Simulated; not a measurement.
Runs of the program on GaAs. It takes space group F-43m (No. 216, cubic). The conventional cell has a = 5.654 Å, b = 5.654 Å, c = 5.654 Å, α = 90.00°, β = 90.00°, γ = 90.00°. As (site symmetry -43m) has 4 Ga at 2.45 Å as nearest neighbours. Ga (site symmetry -43m) is surrounded by 4 As at 2.45 Å.

| task | level | potentials or basis | k mesh | cutoff (eV) | basis error allowed | mesh quality | gap on the mesh (eV) | pressure (GPa) | V0 of scaled cells (Å³/atom) | B0 (GPa) |
| --- | --- | --- | --- | --- | --- | --- | --- | --- | --- | --- |
| band structure | r2SCAN | all-electron LAPW, scalar-relativistic | 8 × 8 × 8 | 316 | 0.001 eV/atom | not flagged | 1.02 | (a) | - | - |
| single point | HSE06 | all-electron PAW datasets made for the crystal | 4 × 4 × 4 | 360 | - | coarse | 1.49 | 1.5 | - | - |
| equation of state | PBEsol | all-electron LAPW, scalar-relativistic | 8 × 8 × 8 | - | 0.001 eV/atom | not flagged | - | - | (b) | 69 |
| equation of state | r2SCAN | all-electron LAPW, scalar-relativistic | 8 × 8 × 8 | - | 0.001 eV/atom | not flagged | - | - | 22.76 | (c) |
| single point | PBE0 | all-electron PAW datasets made for the crystal | 4 × 4 × 4 | 360 | - | coarse | 2.14 | 1.3 | - | - |

Alike in all rows: no spin polarisation; cell as given; smearing fermi-dirac 0.05 eV.

Estimate the missing entries.

(a) 0.5; (b) 22.65; (c) 73.

Caveats: some runs use coarse meshes.

A k mesh can miss the band edges, and the runs leave out spin-orbit coupling on As, Ga.

The runs don't all hold the same shells in valence.

Runs at the PBE level aren't shown here.

Wall times with 2 atoms in the input: r2SCAN band structure, 65 s; PBE0 single point, 1.9 min; HSE06 single point, 2.2 min; PBEsol equation of state, 3.9 min; r2SCAN equation of state, 4.4 min. They ran on one thread of Intel Xeon at 2.5 GHz (Skylake/Cascade Lake). The times give a sense of scale, and aren't a controlled comparison. The hosts were shared, so the times are rough. The program was a development build.
